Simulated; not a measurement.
MnV: levels along high-symmetry lines

```
Mn V
1.0
     2.85577    0.00000    0.00000
     0.00000    2.85577    0.00000
     0.00000    0.00000    2.85577
Mn V
1 1
Direct
  0.00000 0.00000 0.00000
  0.50000 0.50000 0.50000
```

Atom numbers follow the list: Mn1, V2.

The conventional cell has a = 2.856 Å, b = 2.856 Å, c = 2.856 Å, α = 90.00°, β = 90.00°, γ = 90.00°. Mn (atom 1) is surrounded by 8 V at 2.47 Å. V (atom 2) is surrounded by 8 Mn at 2.47 Å.

The cell is the one relaxed in the Materials Project (mp-316), not relaxed further here; entries there can be hypothetical.

Spin polarisation is left out, and whether a magnetic state lies lower isn't shown here.

All numbers below come from DFT, r2SCAN, all-electron LAPW, scalar-relativistic.

Sampling and basis: a Γ-centred 14×14×14 k mesh, Fermi–Dirac smearing of 0.08 eV, basis error target 0.5 meV/atom, no spin polarisation.

Points in fractions of the reciprocal vectors of this cell: Γ (0, 0, 0), X (0, 0.5, 0), M (0.5, 0.5, 0), R (0.5, 0.5, 0.5). The path joins them by straight lines in the order Γ–X–M–Γ–R–X–R–M; legs that retrace an earlier one aren't tabulated. Energies are in eV from the Fermi level.

List the levels at X between -8 and 0 eV.

-4.17, -4.10, -1.85, -1.33, -0.85 (×2).

List the levels at R between -8 and 0 eV.

-2.45 (×3), -2.37 (×3).

List the levels at M between -8 and 0 eV.

-4.68, -4.41, -2.51 (×2).

What is the band gap?

none: bands cross the Fermi level, a metal.

The run behind this (2 atoms in its input) took 69 s on one thread (processor not recorded). The program was a development build.
